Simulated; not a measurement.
AlH3: do the settings matter for the field gradients?

This input was run with an electronic-structure code:

```yaml
crystal:
  lattice:
    - [5.38062, 0.0, 0.0]
    - [0.0, 7.35553, 0.0]
    - [0.0, 0.0, 5.77509]
  atoms:
    - { symbol: Al, position: [0.0, 0.0, 0.5] }
    - { symbol: Al, position: [0.5, 0.5, 0.0] }
    - { symbol: Al, position: [0.78742, 0.08486, 0.0] }
    - { symbol: Al, position: [0.21258, 0.91514, 0.0] }
    - { symbol: Al, position: [0.28742, 0.41514, 0.5] }
    - { symbol: Al, position: [0.71258, 0.58486, 0.5] }
    - { symbol: H, position: [0.0, 0.5, 0.5] }
    - { symbol: H, position: [0.5, 0.0, 0.0] }
    - { symbol: H, position: [0.7622, 0.0777, 0.3088] }
    - { symbol: H, position: [0.2378, 0.9223, 0.3088] }
    - { symbol: H, position: [0.2622, 0.4223, 0.1912] }
    - { symbol: H, position: [0.7378, 0.5777, 0.1912] }
    - { symbol: H, position: [0.2378, 0.9223, 0.6912] }
    - { symbol: H, position: [0.7622, 0.0777, 0.6912] }
    - { symbol: H, position: [0.7378, 0.5777, 0.8088] }
    - { symbol: H, position: [0.2622, 0.4223, 0.8088] }
    - { symbol: H, position: [0.0936, 0.1302, 0.0] }
    - { symbol: H, position: [0.9064, 0.8698, 0.0] }
    - { symbol: H, position: [0.5936, 0.3698, 0.5] }
    - { symbol: H, position: [0.4064, 0.6302, 0.5] }
    - { symbol: H, position: [0.625, 0.2775, 0.0] }
    - { symbol: H, position: [0.375, 0.7225, 0.0] }
    - { symbol: H, position: [0.125, 0.2225, 0.5] }
    - { symbol: H, position: [0.875, 0.7775, 0.5] }
kpoints:
  mp_grid: { grid: [5, 4, 5] }
scf:
  occupations: { method: fermi_dirac, width: 0.02 }
  max_iter: 80
hamiltonian:
  xc: pbe
  pseudopotentials: { kind: paw }
output:
  forces: true
  stress: true
  populations: true
  efg:
    quadrupole_moments_barn: { Al: 0.1466, H: 0.00285783 }
    contact_densities: true
total_charge: -6
```

It converged. Of its output the block on the nuclei alone is shown, without the SCF iterations, energies, forces and stress (one atom of each set):

```
--- PAW observables at the nuclei: V_zz in 10²¹ V/m², potentials from the cell's mean, atoms counted from 1 ---
  atom   1  Al V_zz =    +1.029582   η = 0.8833   by run symmetry: allowed   C_q = +3.6496 MHz
            electrostatic potential = -1224.364798 V   contact ρ = 10091.610639 e/Å³
  atom   3  Al V_zz =    +1.532600   η = 0.3961   by run symmetry: allowed   C_q = +5.4327 MHz
            electrostatic potential = -1224.243381 V   contact ρ = 10088.451873 e/Å³
  atom   7  H  V_zz =    +1.564052   η = 0.0019   by run symmetry: allowed   C_q = +0.1081 MHz
            electrostatic potential = -38.310385 V   contact ρ = 3.261322 e/Å³
  atom   9  H  V_zz =    +0.682695   η = 0.3648   by run symmetry: allowed   C_q = +0.0472 MHz
            electrostatic potential = -37.815740 V   contact ρ = 2.998311 e/Å³
  atom  17  H  V_zz =    -0.627859   η = 0.6129   by run symmetry: allowed   C_q = -0.0434 MHz
            electrostatic potential = -37.600868 V   contact ρ = 3.167171 e/Å³
  atom  21  H  V_zz =    +1.248810   η = 0.0068   by run symmetry: allowed   C_q = +0.0863 MHz
            electrostatic potential = -37.908395 V   contact ρ = 3.116325 e/Å³
```

Q: Can these gradients be trusted, and how do they compare with a run on standard settings?

A: No. Against the standard input the change is `total_charge`: not typed → -6; `scf.max_iter`: not typed → 80. A site carries the number of its first atom; V_zz in 10²¹ V/m².

```json
{"site": "Al1", "V_zz standard": "-0.68", "η standard": "0.65", "V_zz here": "1.03", "η here": "0.88"}
{"site": "Al3", "V_zz standard": "-1.67", "η standard": "0.75", "V_zz here": "1.53", "η here": "0.40"}
{"site": "H7", "V_zz standard": "1.77", "η standard": "0.00", "V_zz here": "1.56", "η here": "0.00"}
{"site": "H9", "V_zz standard": "0.84", "η standard": "0.33", "V_zz here": "0.68", "η here": "0.36"}
{"site": "H17", "V_zz standard": "-0.74", "η standard": "0.90", "V_zz here": "-0.63", "η here": "0.61"}
{"site": "H21", "V_zz standard": "1.51", "η standard": "0.01", "V_zz here": "1.25", "η here": "0.01"}
```

The largest change of V_zz along a kept axis is on H21, from 1.51 to 1.25. The whole tensor moves most on Al1, by 0.91 along its most changed direction. Where |V_zz| stays above 0.1 and the axes keep their order, η moves most on H17, from 0.90 to 0.61. On Al3, Al1 the largest principal value lies along another axis in the second run, so the two V_zz can't be compared directly. The changed cell holds a charge of -6 on a uniform background, so it isn't the neutral crystal. The gap no longer holds the Fermi energy in the changed run, so its gradients also hang on the k-mesh and the smearing. SCF iterations: 6 and 8. The changed input holds a charge that the system can't hold, so its numbers aren't properties of the crystal.

On the reference run: The largest force is 0.8 eV/Å, so the atoms aren't at the calculated equilibrium and relaxing them would move these values.

Timing: of two timed runs behind this (inputs of 24 atoms), the shorter took 15 s of wall time and the longer 18 s, on one thread of Intel Xeon 6975P-C (Granite Rapids). Launch command: `dft run input.yaml --threads 1 --pin off --max-ram 2560MiB --backend cpu --events-out ev --progress --plain --runs-dir out`. The hosts were shared with other jobs. The program was a development build.
